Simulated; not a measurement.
Crystal: Zn2SeS.

```
Se Zn S
1.0
     1.95375    1.12800    6.38365
    -1.95375    1.12800    6.38365
     0.00000   -2.25600    6.38365
Se Zn S
1 2 1
Cartesian
  0.0000 0.0000 11.9603
  0.0000 0.0000 9.5061
  0.0000 0.0000 0.0717
  0.0000 0.0000 2.4006
```

The cell comes from a database or a generator and needn't be the stable form of this composition.

Base run:

```yaml
Program: an electronic-structure code
Functional: PBE0
Potentials_or_basis: built-in PAW
Cutoff: "420 eV (not typed: the program's choice for these potentials)"
k_mesh: 6 × 6 × 6
Occupations: fermi-dirac, width 0.05 eV
Spin: no spin polarisation
```

Its results: band gap on the k mesh 3.26 eV, direct; pressure 1.2 GPa; largest force 0.031 eV/Å.

Problem. The run is repeated on the same cell with these changes: functional from PBE0 to HSE06. What comes out?

Solution. Band gap on the k mesh 2.62 eV, direct; pressure 1.4 GPa; largest force 0.033 eV/Å.

Caveats: the PAW data sets come from PBE, with cores solved anew for the run's functional, which leaves a small shift of forces and pressure; the thresholds are loose for stress.

Wall times with 4 atoms in the input: PBE0 band structure, 3.1 min; HSE06 band structure, 3.3 min. They ran on one NVIDIA H100 GPU, with 2 threads of AMD EPYC 7R13 (Zen 3). The times give a sense of scale, and aren't a controlled comparison. The hosts were shared, so the times are rough. The program was a development build.
